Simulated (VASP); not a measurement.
# Phonon-limited transport: matrix elements skipped

Each of these inputs has this fault, where another one for the same material works. The last column compares the two results.

| Material | Functional | What happens |
|---|---|---|
| GaN, F-43m (no. 216) | PBE | hole mobility at 300 K 5.76 in place of 46.73 cm^2/(V s); electron mobility at 300 K 423.9 in place of 613.2 cm^2/(V s) |
| Sn, Fd-3m (no. 227) | PBE | conductivity at 300 K 4132 in place of 1.1e5 S/m |
| BN, F-43m (no. 216) | PBE | hole mobility at 300 K 63.28 in place of 587.1 cm^2/(V s); electron mobility at 300 K 623.3 in place of 1063 cm^2/(V s) |
| C, Fd-3m (no. 227) | PBEsol | electron mobility at 300 K 8347 in place of 2027 cm^2/(V s); hole mobility at 300 K 324.2 in place of 2885 cm^2/(V s) |
| GaP, F-43m (no. 216) | LDA | hole mobility at 300 K 12.19 in place of 271.2 cm^2/(V s); electron mobility at 300 K 329.7 in place of 488.6 cm^2/(V s) |

The input for GaN that works:

INCAR.step1:
```
PREC = Accurate
ENCUT = 520
EDIFF = 1E-8
LREAL = False
LASPH = True
LWAVE = False
LCHARG = False
ALGO = Normal
NELM = 100
ISMEAR = 0
SIGMA = 0.01
EFERMI = MIDGAP
GGA = PE
IBRION = 2
ISIF = 3
NSW = 60
EDIFFG = -0.001
```

INCAR.step2, as INCAR.step1 but for:
```
- IBRION = 2
- ISIF = 3
- NSW = 60
- EDIFFG = -0.001
+ LEPSILON = True
```

INCAR.step3:
```
PREC = Accurate
ENCUT = 520
EDIFF = 1E-7
LREAL = False
LASPH = True
LWAVE = False
LCHARG = False
ALGO = Normal
NELM = 100
ISMEAR = 0
SIGMA = 0.01
EFERMI = MIDGAP
GGA = PE
IBRION = 6
NFREE = 2
POTIM = 0.015
NSW = 1
ELPH_POT_GENERATE = True
ELPH_POT_LATTICE = 0.0000000000 2.2746055399 2.2746055399 2.2746055399 0.0000000000 2.2746055399 2.2746055399 2.2746055399 0.0000000000
PHON_DIELECTRIC = 6.13422 0.00000 0.00000 0.00000 6.13422 0.00000 0.00000 0.00000 6.13422
PHON_BORN_CHARGES = 2.68145 0.00000 0.00000 0.00000 2.68145 0.00000 0.00000 0.00000 2.68145 -2.68145 0.00000 0.00000 0.00000 -2.68145 0.00000 0.00000 0.00000 -2.68145
KPAR = 2
```

INCAR.step4:
```
PREC = Accurate
ENCUT = 520
EDIFF = 1E-8
LREAL = False
LASPH = True
LWAVE = False
LCHARG = False
ALGO = Normal
NELM = 100
ISMEAR = 0
SIGMA = 0.01
EFERMI = MIDGAP
GGA = PE
ELPH_MODE = TRANSPORT
ELPH_IGNORE_IMAG_PHONONS = True
ELPH_SCATTERING_APPROX = SERTA
ELPH_ISMEAR = -24
KPAR = 8
ELPH_SELFEN_CARRIER_DEN = -1e17 1e17
ELPH_SELFEN_TEMPS = 200 300 400
TRANSPORT_NEDOS = 501
ELPH_FERMI_NEDOS = 2001
ELPH_NBANDS = 17
```

KPOINTS.step1:
```
k-points
0
Gamma
  11 11 11
```

KPOINTS.step2:
```
k-points
0
Gamma
  13 13 13
```

KPOINTS.step3:
```
Automatic mesh
0
Gamma
  2 2 2
  0 0 0
```

KPOINTS.step4:
```
k-points
0
Gamma
  7 7 7
```

KPOINTS_ELPH:
```
Automatic mesh
0
Gamma
  18 18 18
  0 0 0
```

POSCAR.step1:
```
GaN
1.0
    0.0000000000      2.2535006075      2.2535006075
    2.2535006075      0.0000000000      2.2535006075
    2.2535006075      2.2535006075      0.0000000000
Ga N
1 1
Direct
    0.0000000000      0.0000000000      0.0000000000
    0.2500000000      0.2500000000      0.2500000000
```

POSCAR.step2:
```
Ga N
 1.0000000000000000
    -0.0000000000000000    2.2746055399469354    2.2746055399469354
     2.2746055399469354    0.0000000000000000    2.2746055399469354
     2.2746055399469354    2.2746055399469354   -0.0000000000000000
 Ga  N
   1   1
Direct
  1.0000000000000002  0.0000000000000001 -0.0000000000000001
  0.2500000000000001  0.2500000000000001  0.2499999999999999
```

POSCAR.step3:
```
Ga N
 1.0000000000000000
     0.0000000000000000    6.8238166198408061    6.8238166198408061
     6.8238166198408061    0.0000000000000000    6.8238166198408061
     6.8238166198408061    6.8238166198408061    0.0000000000000000
 Ga  N
  27  27
Direct
  0.3333333333333334  0.0000000000000000 -0.0000000000000000
  0.3333333333333333 -0.0000000000000001  0.3333333333333334
  0.3333333333333331 -0.0000000000000003  0.6666666666666670
  0.3333333333333334  0.3333333333333334 -0.0000000000000000
  0.3333333333333333  0.3333333333333333  0.3333333333333334
  0.3333333333333332  0.3333333333333332  0.6666666666666669
  0.3333333333333334  0.6666666666666669 -0.0000000000000000
  0.3333333333333334  0.6666666666666669  0.3333333333333335
  0.3333333333333332  0.6666666666666666  0.6666666666666667
  0.6666666666666669  0.0000000000000000 -0.0000000000000000
  0.6666666666666669  0.0000000000000000  0.3333333333333333
  0.6666666666666666 -0.0000000000000001  0.6666666666666667
  0.6666666666666669  0.3333333333333334 -0.0000000000000000
  0.6666666666666669  0.3333333333333334  0.3333333333333335
  0.6666666666666666  0.3333333333333332  0.6666666666666667
  0.6666666666666669  0.6666666666666669 -0.0000000000000000
  0.6666666666666667  0.6666666666666667  0.3333333333333334
  0.6666666666666666  0.6666666666666666  0.6666666666666667
  0.0000000000000001  0.0000000000000000 -0.0000000000000000
 -0.0000000000000002 -0.0000000000000001  0.3333333333333335
  0.0000000000000000 -0.0000000000000001  0.6666666666666667
  0.0000000000000001  0.3333333333333334 -0.0000000000000000
 -0.0000000000000002  0.3333333333333333  0.3333333333333334
  0.0000000000000000  0.3333333333333332  0.6666666666666669
  0.0000000000000000  0.6666666666666667  0.0000000000000001
  0.0000000000000004  0.6666666666666670  0.3333333333333331
  0.0000000000000000  0.6666666666666666  0.6666666666666669
  0.0833333333333333  0.0833333333333333  0.0833333333333333
  0.0833333333333332  0.0833333333333332  0.4166666666666668
  0.0833333333333332  0.0833333333333332  0.7500000000000002
  0.0833333333333333  0.4166666666666667  0.0833333333333333
  0.0833333333333332  0.4166666666666667  0.4166666666666667
  0.0833333333333332  0.4166666666666665  0.7500000000000002
  0.0833333333333333  0.7500000000000002  0.0833333333333334
  0.0833333333333333  0.7500000000000001  0.4166666666666667
  0.0833333333333332  0.7500000000000000  0.7500000000000002
  0.4166666666666667  0.0833333333333333  0.0833333333333333
  0.4166666666666667  0.0833333333333332  0.4166666666666667
  0.4166666666666665  0.0833333333333332  0.7500000000000002
  0.4166666666666668  0.4166666666666668  0.0833333333333333
  0.4166666666666667  0.4166666666666667  0.4166666666666667
  0.4166666666666665  0.4166666666666665  0.7500000000000001
  0.4166666666666667  0.7500000000000002  0.0833333333333334
  0.4166666666666667  0.7500000000000000  0.4166666666666668
  0.4166666666666665  0.7500000000000000  0.7500000000000002
  0.7500000000000002  0.0833333333333334  0.0833333333333333
  0.7500000000000002  0.0833333333333334  0.4166666666666666
  0.7500000000000000  0.0833333333333332  0.7500000000000002
  0.7500000000000002  0.4166666666666667  0.0833333333333334
  0.7500000000000000  0.4166666666666667  0.4166666666666668
  0.7500000000000000  0.4166666666666665  0.7500000000000002
  0.7500000000000002  0.7500000000000002  0.0833333333333334
  0.7500000000000002  0.7500000000000002  0.4166666666666666
  0.7500000000000000  0.7500000000000000  0.7500000000000001
```

Commands (each step's output is kept before the next begins):
```
cat potpaw_PBE.64/Ga_d/POTCAR potpaw_PBE.64/N/POTCAR > POTCAR
cp INCAR.step1 INCAR
cp KPOINTS.step1 KPOINTS
cp POSCAR.step1 POSCAR
mpirun -np 8 vasp_std > vasp.out
cp CONTCAR POSCAR
cp INCAR.step2 INCAR
cp KPOINTS.step2 KPOINTS
cp POSCAR.step2 POSCAR
mpirun -np 8 vasp_std > vasp.out
cp INCAR.step3 INCAR
cp KPOINTS.step3 KPOINTS
cp POSCAR.step3 POSCAR
mpirun -np 8 vasp_std > vasp.out
cp CONTCAR_ELPH POSCAR
cp INCAR.step4 INCAR
cp KPOINTS.step4 KPOINTS
mpirun -np 8 vasp_std > vasp.out
```

Changes against the working input:
```
(step 4)
+ ELPH_SELFEN_G_SKIP = True
```

The working inputs serve as the yardstick here. Their own meshes and cutoffs needn't be converged.

Run times: 15 timed runs behind this (inputs of 2 atoms) took 74 s to 21 h of wall time each (median 6.9 min), on 8 MPI ranks of various AMD EPYC and Intel Xeon processors. Of these: LDA relaxation, 2.7 h; PBEsol relaxation, 3 h; PBE relaxation (3 runs), 65 min to 21 h each. The times give a sense of scale, and aren't a controlled comparison. The hosts were shared, so the times are rough.
